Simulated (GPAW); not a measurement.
# AlAs (F-43m) in GPAW: settings compared, part 2 of 2

GPAW 26.7.0. Earlier steps stand in the parts before.

### Step 5. Equation of state, PBEsol

run.py

```python
import spglib
from ase import Atoms
from ase.eos import EquationOfState
from ase.io import Trajectory, read
from ase.units import GPa
from gpaw import GPAW, PW, setup_paths

setup_paths.insert(0, '.')

atoms = read('AlAs.cif')
cell, positions, numbers = spglib.find_primitive(
    (atoms.cell[:], atoms.get_scaled_positions(), atoms.numbers), symprec=1e-4)
atoms = Atoms(numbers, cell=cell, scaled_positions=positions, pbc=True)

traj = Trajectory('eos.traj', 'w')
volumes, energies = [], []
for x in [0.94, 0.96, 0.98, 1.0, 1.02, 1.04, 1.06]:
    a = atoms.copy()
    a.set_cell(atoms.cell * x**(1 / 3), scale_atoms=True)
    calc = GPAW(mode=PW(600),
                xc='PBEsol',
                kpts={'size': (8, 8, 8), 'gamma': True},
                occupations={'name': 'fermi-dirac', 'width': 0.05},
                nbands=11,
                convergence={'density': 1e-05, 'energy': 1e-05},
                maxiter=150,
                txt=f'eos-{x:.2f}.txt')
    a.calc = calc
    energies.append(a.get_potential_energy(force_consistent=True))
    volumes.append(a.get_volume())
    p = -a.get_stress()[:3].mean() / GPa
    calc.write(f'eos-{x:.2f}.gpw')
    traj.write(a)
    print(f'{x:.2f} {volumes[-1]:10.4f} A^3 {energies[-1]:14.6f} eV {p:9.3f} GPa', flush=True)

v0, e0, B = EquationOfState(volumes, energies, eos='birchmurnaghan').fit()
print(f'V0 = {v0:.4f} A^3, E0 = {e0:.6f} eV, B0 = {B / GPa:.2f} GPa')
```

AlAs.cif

```cif
data_AlAs
_cell_length_a 5.66080000
_cell_length_b 5.66080000
_cell_length_c 5.66080000
_cell_angle_alpha 90.00000000
_cell_angle_beta 90.00000000
_cell_angle_gamma 90.00000000
_space_group_name_H-M_alt 'F-43m'
_space_group_name_Hall 'F -4 2 3'
_space_group_IT_number 216
loop_
_space_group_symop_operation_xyz
'x,y,z'
'y,-x,-z'
'-x,-y,z'
'-y,x,-z'
'x,-y,-z'
'y,x,z'
'-x,y,-z'
'-y,-x,z'
'z,x,y'
'-z,y,-x'
'z,-x,-y'
'-z,-y,x'
'-z,x,-y'
'z,y,x'
'-z,-x,y'
'z,-y,-x'
'y,z,x'
'-x,-z,y'
'-y,z,-x'
'x,-z,-y'
'-y,-z,x'
'x,z,y'
'y,-z,-x'
'-x,z,-y'
'x,y+1/2,z+1/2'
'y,-x+1/2,-z+1/2'
'-x,-y+1/2,z+1/2'
'-y,x+1/2,-z+1/2'
'x,-y+1/2,-z+1/2'
'y,x+1/2,z+1/2'
'-x,y+1/2,-z+1/2'
'-y,-x+1/2,z+1/2'
'z,x+1/2,y+1/2'
'-z,y+1/2,-x+1/2'
'z,-x+1/2,-y+1/2'
'-z,-y+1/2,x+1/2'
'-z,x+1/2,-y+1/2'
'z,y+1/2,x+1/2'
'-z,-x+1/2,y+1/2'
'z,-y+1/2,-x+1/2'
'y,z+1/2,x+1/2'
'-x,-z+1/2,y+1/2'
'-y,z+1/2,-x+1/2'
'x,-z+1/2,-y+1/2'
'-y,-z+1/2,x+1/2'
'x,z+1/2,y+1/2'
'y,-z+1/2,-x+1/2'
'-x,z+1/2,-y+1/2'
'x+1/2,y,z+1/2'
'y+1/2,-x,-z+1/2'
'-x+1/2,-y,z+1/2'
'-y+1/2,x,-z+1/2'
'x+1/2,-y,-z+1/2'
'y+1/2,x,z+1/2'
'-x+1/2,y,-z+1/2'
'-y+1/2,-x,z+1/2'
'z+1/2,x,y+1/2'
'-z+1/2,y,-x+1/2'
'z+1/2,-x,-y+1/2'
'-z+1/2,-y,x+1/2'
'-z+1/2,x,-y+1/2'
'z+1/2,y,x+1/2'
'-z+1/2,-x,y+1/2'
'z+1/2,-y,-x+1/2'
'y+1/2,z,x+1/2'
'-x+1/2,-z,y+1/2'
'-y+1/2,z,-x+1/2'
'x+1/2,-z,-y+1/2'
'-y+1/2,-z,x+1/2'
'x+1/2,z,y+1/2'
'y+1/2,-z,-x+1/2'
'-x+1/2,z,-y+1/2'
'x+1/2,y+1/2,z'
'y+1/2,-x+1/2,-z'
'-x+1/2,-y+1/2,z'
'-y+1/2,x+1/2,-z'
'x+1/2,-y+1/2,-z'
'y+1/2,x+1/2,z'
'-x+1/2,y+1/2,-z'
'-y+1/2,-x+1/2,z'
'z+1/2,x+1/2,y'
'-z+1/2,y+1/2,-x'
'z+1/2,-x+1/2,-y'
'-z+1/2,-y+1/2,x'
'-z+1/2,x+1/2,-y'
'z+1/2,y+1/2,x'
'-z+1/2,-x+1/2,y'
'z+1/2,-y+1/2,-x'
'y+1/2,z+1/2,x'
'-x+1/2,-z+1/2,y'
'-y+1/2,z+1/2,-x'
'x+1/2,-z+1/2,-y'
'-y+1/2,-z+1/2,x'
'x+1/2,z+1/2,y'
'y+1/2,-z+1/2,-x'
'-x+1/2,z+1/2,-y'
loop_
_atom_site_label
_atom_site_type_symbol
_atom_site_symmetry_multiplicity
_atom_site_Wyckoff_symbol
_atom_site_fract_x
_atom_site_fract_y
_atom_site_fract_z
_atom_site_occupancy
As1 As 4 c 0.2500000000 0.2500000000 0.2500000000 1
Al1 Al 4 a 0.0000000000 0.0000000000 0.0000000000 1
```

Potentials or basis: PAW data sets generated in the run's folder for this functional, pw.

The run is started by

```
$ gpaw-setup -f PBEsol Al As
$ OMP_NUM_THREADS=1 python run.py
```

Results (log left out):

| Quantity | Value |
| --- | --- |
| Equilibrium volume | 22.94 Å³/atom |
| Bulk modulus | 72 GPa |
| Pressure derivative of the bulk modulus | 4.3 |

Energy against volume, from the lowest point:
```tsv
volume (Å³/atom)	energy (meV/atom)
21.314	29.21
21.768	14.45
22.221	5.01
22.675	0.35
23.128	0.00
23.582	3.54
24.035	10.57
```

Zero-point motion and thermal expansion aren't in these numbers.

### Step 6. One-shot levels of the hybrid HSE06, PBE

run.py

```python
import numpy as np
from ase import Atoms
from ase.dft.bandgap import bandgap
from ase.io import write
from ase.units import GPa
from gpaw import GPAW, PW
from gpaw.hybrids import NonSelfConsistentHybridXCCalculator
from gpaw.hybrids.energy import non_self_consistent_energy

atoms = Atoms(['As', 'Al'],
              cell=[[0.0, 2.8304, 2.8304],
                    [2.8304, 0.0, 2.8304],
                    [2.8304, 2.8304, 0.0]],
              scaled_positions=[[0.75, 0.75, 0.75],
                                [0.0, 0.0, 0.0]],
              pbc=True)

calc = GPAW(mode=PW(500),
            xc='PBE',
            kpts={'size': (5, 5, 5), 'gamma': True},
            occupations={'name': 'fermi-dirac', 'width': 0.05},
            nbands=13,
            convergence={'density': 1e-05, 'energy': 1e-05, 'bands': 9, 'eigenstates': 1e-07},
            maxiter=150,
            txt='gpaw.txt')
atoms.calc = calc
energy = atoms.get_potential_energy()
forces = atoms.get_forces()
stress = atoms.get_stress()
calc.write('gs.gpw')
write('result.traj', atoms)
print(f'Energy: {energy:.6f} eV')
print('Forces (eV/A):')
print(forces.round(4))
print('Stress (GPa):', (stress / GPa).round(3))
print('Fermi level:', round(calc.get_fermi_level(), 4), 'eV')
print(f'Gap: {bandgap(calc)[0]:.4f} eV, direct: {bandgap(calc, direct=True)[0]:.4f} eV')

for xc in ['HSE06', 'HSE03', 'EXX']:
    e = non_self_consistent_energy(calc, xc).sum()
    print(f'{xc} energy on these orbitals: {e:.6f} eV')
    nsc = NonSelfConsistentHybridXCCalculator.from_dft_calculation(
        calc.dft, xc, log=f'levels-{xc}.txt')
    dft_skn, hyb_skn = nsc.calculate(calc.dft.ibzwfs, 0, 9)
    np.savetxt(f'levels-{xc}.dat', hyb_skn.reshape((-1, hyb_skn.shape[-1])), fmt='%.4f')
```

Potentials or basis: GPAW PAW data sets (gpaw-data 1.2.1), pw.

The run is started by

```
$ OMP_NUM_THREADS=1 python run.py
```

gpaw.txt:

```text
__  _  _
 | _ |_)|_||  |
 |__||  | ||/\| - 26.7.0

Input parameters:
  mode=PW(ecut=500.0),
  convergence={'density': 1e-05, 'energy': 1e-05, 'bands': 9, 'eigenstates': 1e-07},
  kpts=MonkhorstPack(size=(5, 5, 5), gamma=True),
  maxiter=150,
  nbands=13,
  occupations=Occupations(name='fermi-dirac', width=0.05),
  xc=XC(name='PBE')

Diagonalizing LCAO Hamiltonian
Converting LCAO to pw mode

                    As

       Al

Atoms  # Å, Bohr magnetons
|   | symbol |        x |        y |        z |    initial magnetic moments |
|---|--------|----------|----------|----------|-----------------------------|
| 0 |     As | 4.245600 | 4.245600 | 4.245600 | ( 0.0000,  0.0000,  0.0000) |
| 1 |     Al | 0.000000 | 0.000000 | 0.000000 | ( 0.0000,  0.0000,  0.0000) |

Unit cell  # Å
| periodic |        x |        y |        z |  lengths |    angles |
|----------|----------|----------|----------|----------|-----------|
|      yes | 0.000000 | 2.830400 | 2.830400 | 4.002790 | 60.000000 |
|      yes | 2.830400 | 0.000000 | 2.830400 | 4.002790 | 60.000000 |
|      yes | 2.830400 | 2.830400 | 0.000000 | 4.002790 | 60.000000 |

Number of symmetries: 24
Symmetry operations  # r_c * U_cc + t_c -> r_c
|    | kind |            matrix            |
|----|------|------------------------------|
|  0 |  E   |  1, 0, 0,  0, 1, 0,  0, 0, 1 |
|  1 |  σ   |  1, 0, 0,  0, 0, 1,  0, 1, 0 |
|  2 |  σ   |  1, 0,-1,  0, 1,-1,  0, 0,-1 |
|  3 |  C3  |  1, 0,-1,  0, 0,-1,  0, 1,-1 |
|  4 |  C3  |  1,-1, 0,  0,-1, 1,  0,-1, 0 |
|  5 |  σ   |  1,-1, 0,  0,-1, 0,  0,-1, 1 |
[... 149 lines left out ...]
|---------|-|-------------|-------|-------|
|iter:   1| |   -9.449634 | +1.30 |       |
|iter:   2| |   -9.423912 | +0.02 | -0.82 |
|iter:   3| |   -9.315033 | -1.39 | -0.85 |
|iter:   4| |   -9.316298 | -3.15 | -1.46 |
|iter:   5| |   -9.316485 | -4.40 | -2.02 |
|iter:   6| |   -9.316495 | -5.75 | -2.83 |
|iter:   7| |   -9.316496c| -7.37c| -3.77 |
|iter:   8| |   -9.316496c| -8.03c| -4.20 |
|iter:   9| |   -9.316496c| -8.60c| -5.37c|

Converged in 9 steps
Energy contributions relative to reference atoms: (reference = -68106.396865)

Energy contributions:
  Kinetic:          19.584682
  Coulomb:         -17.290182
  Zero:             -0.014340
  External:          0.000000
  Xc:              -11.596654
  Entropy:          -0.000000
  Spinorbit:         0.000000
  ----------------------------
  Free energy:      -9.316496
  Extrapolated:     -9.316496

dipole moment: (-6.375333, -6.375333, -6.375333)  # |e|*Ang

Fermi level: 5.124
Eigenvalues  # (at kpt = [0.000, 0.000, 0.000])
| band index |      eig [eV] | occ [0-2] |
|------------|---------------|-----------|
|          0 |        -7.537 |     2.000 |
|          1 |         4.324 |     2.000 |
|          2 |         4.324 |     2.000 |
|          3 |         4.324 |     2.000 |
|          4 |         6.385 |     0.000 |
|          5 |         8.607 |     0.000 |
|          6 |         8.607 |     0.000 |
|          7 |         8.607 |     0.000 |
|          8 |        13.230 |     0.000 |
|          9 |        13.351 |     0.000 |
|         10 |        13.351 |     0.000 |
|         11 |        15.794 |     0.000 |
|         12 |        15.794 |     0.000 |

Gap: 1.636 eV
Transition (v -> c):
  (s=0, k=0, n=3, [0.00, 0.00, 0.00]) -> (s=0, k=7, n=4, [0.40, 0.40, 0.00])
Direct/indirect transitions are different
Direct gap: 2.061 eV
Transition at: (s=0, k=0, n=3, [0.00, 0.00, 0.00])

Forces  # eV/Ang
|        x |       y |        z |
|----------|---------|----------|
| -0.00000 | 0.00000 |  0.00000 |  # As   0
|  0.00000 | 0.00000 | -0.00000 |  # Al   1

Stress tensor  # eV/Ang^3
|         x |         y |         z |
|-----------|-----------|-----------|
| -0.018636 | -0.000000 | -0.000000 |
| -0.000000 | -0.018636 |  0.000000 |
| -0.000000 |  0.000000 | -0.018636 |

# Writing to gs.gpw (mode='')
```

stdout:

```text
Energy: -9.316496 eV
Forces (eV/A):
[[-0.  0.  0.]
 [ 0.  0. -0.]]
Stress (GPa): [-2.986 -2.986 -2.986  0.    -0.    -0.   ]
Fermi level: 5.1242 eV
Gap: 1.6360 eV, direct: 2.0614 eV
IBZ(<points: 10, symmetries: 24>)
Occupied bands: 4
DFT energy: -9.316495649824342 eV
minus DFT-XC energy: 11.596654203863949 eV
Core-core contribution:           -665.060
Valence-core contribution:          -5.007
Valence-valence contribution:      -11.136
HSE06 energy on these orbitals: -27.418736 eV
IBZ(<points: 10, symmetries: 24>)
Occupied bands: 4
DFT energy: -9.316495649824342 eV
minus DFT-XC energy: 11.596654203863949 eV
Core-core contribution:           -665.060
Valence-core contribution:          -5.007
Valence-valence contribution:      -11.245
HSE03 energy on these orbitals: -40.868888 eV
IBZ(<points: 10, symmetries: 24>)
Occupied bands: 4
DFT energy: -9.316495649824342 eV
minus DFT-XC energy: 11.596654203863949 eV
Core-core contribution:          -2660.239
Valence-core contribution:         -20.027
Valence-valence contribution:      -57.447
EXX energy on these orbitals: 40.852628 eV
```

levels-HSE06.txt:

```text
IBZ(<points: 10, symmetries: 24>)
Occupied bands: 4
Calculating eigenvalues:
  k-points: 10
  Bands: 0-8 (inclusive)
HSE06-eigenvalue shifts:
  min: -1.654 eV
  ave: -0.090 eV
  max: 0.787 eV
```

Results:

```yaml
Free_energy: -9.3165 eV
Pressure: 3.0 GPa
Band_gap_on_the_k_mesh: 1.64 eV, indirect (least direct gap 2.06 eV)
Band_gap_of_the_one-shot_hybrid: 2.30 eV
Direct_band_gap_of_the_one-shot_hybrid: 2.87 eV
```

Levels at points of the mesh, in eV from the valence-band top:
| k point | band 1 | band 2 | band 3 | band 4 | band 5 | band 6 | band 7 | band 8 |
| --- | --- | --- | --- | --- | --- | --- | --- | --- |
| (0.00, 0.00, 0.00) | -11.86 | 0.00 | 0.00 | 0.00 | 2.06 | 4.28 | 4.28 | 4.28 |

Band gaps from one-shot exact exchange on these states (eV): hse06 2.30, hse03 2.38, hf 7.11

Caveat: the k mesh is coarse; the cutoff is short for stress and forces, so pressures can be off by a GPa or more; energy and the plain gap are those of the semilocal run; the hybrids' values are one shot on its orbitals and mesh; an odd mesh through Γ misses points on the zone boundary, where band edges often lie.

### Step 7. Overview

```tsv
task	level	potentials or basis	spin	k mesh	cutoff (eV)	smearing	band path	band points	spin axis theta (degrees)	spin axis phi (degrees)	soc after scf	gap on the mesh (eV)	pressure (GPa)	V0 of scaled cells (Å³/atom)	B0 (GPa)
equation of state	revPBE+D4	the program's PAW data sets (release 1.2.1) made for this functional, pw	off	8 × 8 × 8	600	fermi-dirac 0.1 eV	-	-	-	-	-	-	-	22.57	76
band structure	vdW-DF-cx	GPAW PAW data sets (gpaw-data 1.2.1), pw	SOC, no magnetisation	8 × 8 × 8	600	fermi-dirac 0.05 eV	GXWKGLUWLK,UX	100	54.7	45	second variation	1.28	-	-	-
band structure	LDA	the program's PAW data sets (release 1.2.1) made for this functional, pw	SOC, no magnetisation	8 × 8 × 8	600	fermi-dirac 0.05 eV	GXWKGLUWLK,UX	100	0	0	second variation	1.24	-1.0	-	-
equation of state	PBEsol	PAW data sets generated in the run's folder for this functional, pw	off	8 × 8 × 8	600	fermi-dirac 0.05 eV	-	-	-	-	-	-	-	22.94	72
one-shot levels of the hybrid HSE06	PBE	GPAW PAW data sets (gpaw-data 1.2.1), pw	off	5 × 5 × 5	500	fermi-dirac 0.05 eV	-	-	-	-	-	1.64	3.0	-	-
```

Alike in all rows: cell as given.

Caveats: spin-orbit coupling was added after a scalar SCF, so levels and gaps hold it while energy, forces, pressure and moments don't (some runs); this program's spin-orbit splittings come out too wide for heavy elements (some runs); the PAW data sets were made with another functional, which shifts forces and pressure a little (some runs); the cutoff is short for stress and forces, so pressures can be off by a GPa or more (some runs); energy and the plain gap are those of the semilocal run (some runs); the hybrids' values are one shot on its orbitals and mesh (some runs); an odd mesh through Γ misses points on the zone boundary, where band edges often lie (some runs).

Total energies depend on the potentials used, so only differences within one code and one set of settings carry meaning.
